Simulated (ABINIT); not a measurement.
TiAu:

```
Au Ti
1.0
     2.98648    0.00000    0.00000
    -1.49324    2.58636    0.00000
     0.00000    0.00000    4.55402
Au Ti
1 1
Direct
  0.33333 0.66667 0.50000
  0.00000 0.00000 0.00000
```

Measurements of this composition are mostly on another form, of space group No. 51.

```yaml
Program: ABINIT 10.8.3 (patched build)
Task: single point
Functional: PBE
Potentials_or_basis: JTH PAW PBE v2.0
Cutoff: 544 eV
k_mesh: 10 × 10 × 6
Occupations: fermi-dirac, width 0.05 eV
Spin: no spin polarisation
```

On this cell: pressure -1.0 GPa; largest force under 0.003 eV/Å; band gap on the k mesh none (metal or under the smearing width).

The same run follows on a disturbed copy (atoms moved at random, drawn with an rms of 0.05 Å):

```
Au Ti
1.0
     2.98648    0.00000    0.00000
    -1.49324    2.58636    0.00000
     0.00000    0.00000    4.55402
Au Ti
1 1
Cartesian
  -0.0238 1.6998 2.2946
  0.0233 0.0347 -0.0276
```

Problem. What changes?

Solution. The energy (extrapolated to zero smearing) moves by +6.2 meV/atom; pressure -0.8 GPa; largest force 0.306 eV/Å; band gap on the k mesh none (metal or under the smearing width).

Forces in eV/Å, atoms in the order of the input:
```
Au   0.093  0.132 -0.259
Ti  -0.093 -0.132  0.259
```

Stress tensor (GPa, compression positive):
```
-1.54 -0.68 -0.07
-0.68  0.09 -0.13
-0.07 -0.13 -1.00
```

Of two timed runs behind this (PBE single point; inputs of 2 atoms), the shorter took 77 s of wall time and the longer 6.4 min, on one thread of Intel Xeon Platinum 8488C (Sapphire Rapids). Launch command: `abinit run.abi > log 2>&1`. The hosts were shared with other jobs, which can slow a run.
